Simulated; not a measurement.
**ZrSiO$_{4}$: reading a single point**

```
Zr Si O
1.0
    -2.39242    2.39242    5.31143
     2.39242   -2.39242    5.31143
     2.39242    2.39242   -5.31143
Zr Si O
2 2 8
Direct
  0.50000 0.50000 0.00000
  0.25000 0.75000 0.50000
  0.00000 0.00000 0.00000
  0.75000 0.25000 0.50000
  0.21000 0.35000 0.42000
  0.10000 0.18000 0.64000
  0.93000 0.79000 0.58000
  0.54000 0.46000 0.36000
  0.54000 0.90000 0.08000
  0.65000 0.07000 0.86000
  0.82000 0.46000 0.92000
  0.21000 0.79000 0.14000
```

Single point with r2SCAN, no spin polarisation. Cutoff 500 eV, PAW datasets, 6×6×6 Γ-centred k mesh, fermi-dirac filling (width 0.1 eV).

**Formation energy.** -3.29 eV an atom against the elements' usual phases (free molecules for gases, crystals otherwise, with no correction for O₂ or N₂), so it is bound against them; other compounds may still compete. Relaxing would lower it.
**Stress.** The pressure is -5.5 GPa (compression positive), so with the atoms held at these fractions the cell would first shrink; the forces are large, so a full relaxation may end otherwise.
**Band edges.** Within 0.7 eV of the edges, the states project mainly on O p (95 %) below the gap and on Zr d (84 %) above it.
**Electronic structure.** The gap is 4.46 eV, indirect (the least direct gap found is 4.77 eV).
**Charges.** Bader charges in e: Zr +2.76, Si +3.29, O -1.51. In the mean Si gives up most and O takes most.

Origin: a database entry at a rescaled volume.

The run behind this (12 atoms in its input) took 2.6 min (wall time) on one thread (processor not recorded). Launch command: `dft run input.yaml --threads 1 --pin off --max-ram 2560MiB --backend cpu --events-out ev --progress --plain --runs-dir out`. The program was a development build.
